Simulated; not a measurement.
Generalised stacking fault in ZnCdTe₂

All numbers below come from DFT PBE, scalar-relativistic, plane waves, PAW. Settings: plane waves to 420 eV, k-mesh 6×4×3 (Γ-centred), Gaussian smearing 0.05 eV. Spin–orbit coupling is left out, which matters for the heavy elements here. No spin polarisation. Energies are free energies at this smearing, counted from the undisturbed cell; pressure is positive in compression.

The starting cell (relaxed at this level; it needn't be the usual structure):

```
Zn Cd Te
1.0
     2.25996   -3.91436    0.00000
     2.25996   -1.30479   -7.41827
    11.29978    3.91436    0.00000
Zn Cd Te
3 3 6
Direct
  0.66726 0.49867 0.93831
  0.00059 0.49867 0.27165
  0.33392 0.49867 0.60498
  0.33154 0.00404 0.10438
  0.66487 0.00404 0.43772
  0.99821 0.00404 0.77105
  0.16070 0.38841 0.06168
  0.49404 0.38841 0.39501
  0.82737 0.38841 0.72834
  0.50716 0.85888 0.89829
  0.84050 0.85888 0.23162
  0.17383 0.85888 0.56496
```

The cut lies on the cell's a–b face, a (0 1 -1) plane (indices in the standard cell, whose axes needn't be the Cartesian ones shown) of area 34.04 Å², between layers 1.43 Å apart. Vector c is tilted by f times 1·a + 0·b (length 4.520 Å) with the atoms' Cartesian places fixed: one unrelaxed fault a cell.

```
     f  γ (mJ/m²) shear traction, the slope of γ along the slip (GPa) gap on the mesh (eV)
0.0000          0                                                  0.0                  0.63
0.1000        189                                                  9.5                  0.62
0.2000       1044                                                 31.1                  0.63
0.3000       3223                                                    ?                     ?
0.4000       6547                                                 70.4                  0.51
0.5000       8371                                                  0.0                  0.48
```

By symmetry 0.6000 repeats 0.4000, 0.8000 repeats 0.2000, 0.7000 repeats 0.3000, 0.9000 repeats 0.1000 in energy; the slope of the energy along the path changes sign there.

(1) Give the withheld values.

## Answers

(1) shear traction, the slope of γ along the slip (GPa) at f = 0.3000: 65.7; gap on the mesh (eV) at f = 0.3000: 0.58.

Cost: 6 runs of about 16 core-minutes in all, on Intel Xeon (Skylake/Cascade Lake) (shared hosts).